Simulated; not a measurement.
## Is this ZrSeS structure a true minimum?

It was relaxed at this level from a Materials Project cell.

Computed with DFT PBE, scalar-relativistic, plane waves, PAW. Plane waves to 420 eV, a k mesh through Γ of 12×12×4 on the computed 3-atom cell and Gaussian smearing (0.02 eV); no spin polarisation.

The cell below (3 atoms, space group P3m1 (No. 156)) is relaxed within its symmetry.

```
CELL_PARAMETERS angstrom
3.74104 0.00000 0.00000
-1.87052 3.23983 0.00000
0.00000 0.00000 6.80647
ATOMIC_POSITIONS crystal
Zr 0.66667 0.33333 0.01231
Se 0.33333 0.66667 0.77144
S 0.00000 0.00000 0.21625
```

For the test a repeat of it with 6 atoms (edges 3.74, 6.48, 6.81 Å) was strained at random (σ = 1.5 % a component), the atoms were moved at random (σ = 0.10 Å), and all was relaxed again on a coarse 4×2×2 mesh (in the run’s order of axes) with 0.10 eV smearing, with no symmetry imposed.

Weakly bound directions are ill-defined at this level, which has no dispersion term.

Question: Does it come back?

Answer: It returns, within 1 meV/atom of the unmoved cell on that mesh and with the same symmetry when read at 0.1 Å (P1 at 0.01 Å, so small strains and shifts remain). No instability shows in this cell; modes of other wave vectors, which need another repeat, aren't tested.

Wall time of the runs, where recorded: PBE single point (6 atoms), 7 s; PBE cell relaxation (2 runs, 3 to 6 atoms), 29 to 76 s each. They ran on one thread of Intel Xeon Platinum 8259CL (Skylake/Cascade Lake). Each time covers all that its run computed. The hosts were shared with other jobs. The program was a development build.
